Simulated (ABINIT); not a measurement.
## MnAu: single point with LDA-PZ+U

Crystal: MnAu.

```
Au Mn
1.0
     3.27159    0.00000    0.00000
     0.00000    3.27159    0.00000
     0.00000    0.00000    3.39587
Au Mn
1 1
Direct
  0.00000 0.00000 0.00000
  0.50000 0.50000 0.50000
```

The cell comes from a database or a generator and needn't be the stable form of this composition.

The cell isn't the ideal one: cell stretched.

* Program: ABINIT 10.8.3 (patched build)
* Task: single point
* Functional: LDA-PZ
* Potentials or basis: JTH PAW LDA v2.0
* Cutoff: 599 eV
* k mesh: 6 × 6 × 6
* Occupations: fermi-dirac, width 0.05 eV
* Spin: collinear spin, ferromagnetic start
* Starting moments: [0.0, 4.0] μB
* Hubbard terms: Au d U = 3 eV, J = 0.9 eV, Mn d U = 2 eV, J = 0.9 eV

```json
{"Band gap on the k mesh": "none (metal or under the smearing width)", "Net moment": "4.37 μB per cell", "Site moments": "Au +0.07; Mn +4.01 μB", "Valence electrons inside the program's atomic spheres": "Au 9.51; Mn 12.97"}
```

Levels at points of the mesh, in eV from the Fermi level:
Spin up:
```tsv
k point	band 12	band 13	band 14	band 15	band 16	band 17	band 18
(0.00, 0.00, 0.00)	-2.82	-2.14	-2.10	-2.10	5.07	6.11	6.11
(0.50, 0.00, 0.00)	-3.16	-3.07	-2.69	-2.40	-1.73	10.62	11.40
(0.50, 0.50, 0.00)	-2.47	-1.90	-1.90	-0.67	-0.67	1.88	4.27
(0.00, 0.00, 0.50)	-3.04	-3.04	-2.81	-2.66	-2.01	11.28	11.28
(0.50, 0.00, 0.50)	-2.53	-1.94	-1.93	-0.88	-0.86	1.60	3.93
(0.50, 0.50, 0.50)	-3.31	-2.54	-2.46	2.60	4.69	4.88	4.88
```
Spin down:
```
           k point  band 7  band 8  band 9  band 10  band 11  band 12  band 13  band 14  band 15  band 16
(0.00, 0.00, 0.00)   -5.71   -4.11   -4.11    -3.99     0.84     0.97     1.87     1.87     1.89     5.62
(0.50, 0.00, 0.00)   -4.65   -4.51   -3.90    -3.60    -2.26     0.32     0.67     0.87     1.55     2.46
(0.50, 0.50, 0.00)   -4.82   -4.82   -3.25    -1.37    -0.21    -0.21     1.33     1.84     1.84     2.26
(0.00, 0.00, 0.50)   -4.47   -4.47   -3.83    -3.80    -2.69     0.25     0.88     0.88     1.62     2.21
(0.50, 0.00, 0.50)   -4.68   -4.62   -3.40    -1.64    -0.43    -0.42     1.11     1.84     1.87     2.18
(0.50, 0.50, 0.50)   -5.47   -3.38   -3.23    -0.88    -0.83    -0.83     2.19     2.28     2.64     6.13
```

Eigenvalues of the final occupation matrices:
| site | spin | trace | eigenvalues |
| --- | --- | --- | --- |
| atom 1 | 1 | 4.36 | 0.86 0.86 0.87 0.88 0.88 |
| atom 1 | 2 | 4.24 | 0.84 0.84 0.84 0.86 0.87 |
| atom 2 | 1 | 4.33 | 0.86 0.86 0.86 0.88 0.88 |
| atom 2 | 2 | 0.35 | 0.03 0.04 0.09 0.10 0.10 |

Run time: 29 s on 4 MPI ranks on Arm Neoverse V1 (shared host), peak memory 0.4 GiB a rank.

Caveat: the U is typed as a test and isn't derived for this compound. The state reached can hang on the start; a lower one may exist.
